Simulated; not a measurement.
FePt3 (Isoferroplatinum):

```
Pt Fe
1.0
     3.86400    0.00000    0.00000
     0.00000    3.86400    0.00000
     0.00000    0.00000    3.86400
Pt Fe
3 1
Direct
  0.50000 0.50000 0.00000
  0.50000 0.00000 0.50000
  0.00000 0.50000 0.50000
  0.00000 0.00000 0.00000
```

Base run:

```yaml
Program: an electronic-structure code
Functional: PBE
Potentials_or_basis: built-in PAW
Cutoff: "420 eV (not typed: the program's choice for these potentials)"
k_mesh: 7 × 7 × 7
Occupations: gaussian, width 0.012 eV
Spin: collinear spin, ferromagnetic start
Starting_moments: "[0.0, 0.0, 0.0, 3.0] μB"
```

Its results: band gap on the k mesh none (metal or under the smearing width); pressure 9.7 GPa; net moment 4.49 μB per cell; site moments Pt +0.43; Fe +3.27 μB.

The run is repeated on the same cell with these changes: functional from PBE to r2SCAN; cutoff from 420 eV (not typed: the program's choice for these potentials) to 500 eV (not typed: the program's choice for these potentials); occupations from gaussian, width 0.012 eV to fermi-dirac, width 0.05 eV. What comes out?

Band gap on the k mesh none (metal or under the smearing width); pressure 5.5 GPa; net moment 4.86 μB per cell; site moments Pt +0.48; Fe +3.55 μB.

Caveats: the magnetic or orbital state may not be the lowest (some runs); spin-orbit coupling is left out, which moves the levels of the heavy elements (some runs); the PAW data sets come from PBE, with cores solved anew for the run's functional, which leaves a small shift of forces and pressure (some runs).

Wall times with 4 atoms in the input: PBE single point, 9.5 s; r2SCAN band structure, 49 s. They ran on one thread of Intel Xeon at 2.3 GHz. Launch command: `dft run input.yaml --threads 1 --pin off --max-ram 3584MiB --backend cpu --events-out ev --progress --plain --runs-dir out`. This isn't a like-for-like benchmark. The hosts were shared, and the program was a development build.
